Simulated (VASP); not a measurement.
Crystal: SiO2 (Quartz).

```
Si O
1.0
     4.79735    0.00000    0.00000
    -2.39867    4.15462    0.00000
     0.00000    0.00000    5.29312
Si O
3 6
Direct
  0.53614 0.00000 0.33333
  0.00000 0.53614 0.66667
  0.46386 0.46386 0.00000
  0.13369 0.41103 0.88860
  0.58897 0.72266 0.22193
  0.27734 0.86631 0.55526
  0.41103 0.13369 0.11140
  0.72266 0.58897 0.77807
  0.86631 0.27734 0.44474
```

The cell isn't the ideal one: a relaxed cell with its volume scaled by 0.96.

| Item | Value |
| --- | --- |
| Program | VASP 6.6.1 |
| Task | relaxation of shape and atoms at fixed volume |
| Functional | LDA |
| Potentials or basis | VASP PAW LDA potentials, release 64 (Si, O) |
| Cutoff | 600 eV |
| k mesh | 6 × 6 × 5 |
| Occupations | gaussian, width 0.03 eV |
| Spin | no spin polarisation |

At the start: pressure 9.0 GPa; volume 11.72 Å³/atom.

Q: Where does the relaxation end?

A: Over 16 steps the energy falls by 11.0 meV/atom; space group P3_121 (No. 152, to 0.05 Å).

The path:
```
step  energy change (eV)  largest force (eV/Å)  pressure (GPa)
   1              0.0000                0.5258            8.98
   2             -0.0590                0.2552            5.89
   3             -0.0752                0.2095            3.19
   4             -0.0846                0.2845            2.63
   5             -0.0852                0.3530            2.43
   6             -0.0886                0.3019            2.29
   7             -0.0956                0.1528            1.86
   8             -0.0959                0.1587            1.01
   9             -0.0980                0.0449            1.42
  10             -0.0982                0.0421            1.44
  11             -0.0985                0.0340            1.49
  12             -0.0989                0.0198            1.59
  13             -0.0987                0.0409            1.80
  14             -0.0990                0.0155            1.66
  15             -0.0990                0.0172            1.65
  16             -0.0990                0.0085            1.65
```

Final structure:
```xyz
9
Lattice="4.7868 0.0000 0.0000 -2.3934 4.1455 0.0000 0.0000 0.0000 5.3165" Properties=species:S:1:pos:R:3 pbc="T T T"
Si    2.5955    0.0000    1.7721
Si    3.4891    2.2478    3.5443
Si    1.0956    1.8977    0.0000
O    -0.3984    1.6885    4.7623
O     1.1303    2.9562    1.2180
O    -0.7319    3.6462    2.9902
O     1.6615    0.4993    0.5541
O     1.9950    2.4570    4.0984
O     3.5237    1.1893    2.3263
```

Run time: the LDA relaxation behind this (9 atoms in its input) took 4.4 min of wall time on 4 MPI ranks of AMD EPYC 7R13 (Zen 3). Command: `mpirun -np 4 vasp_std > vasp.out`. The host was shared with other jobs, which can slow a run.
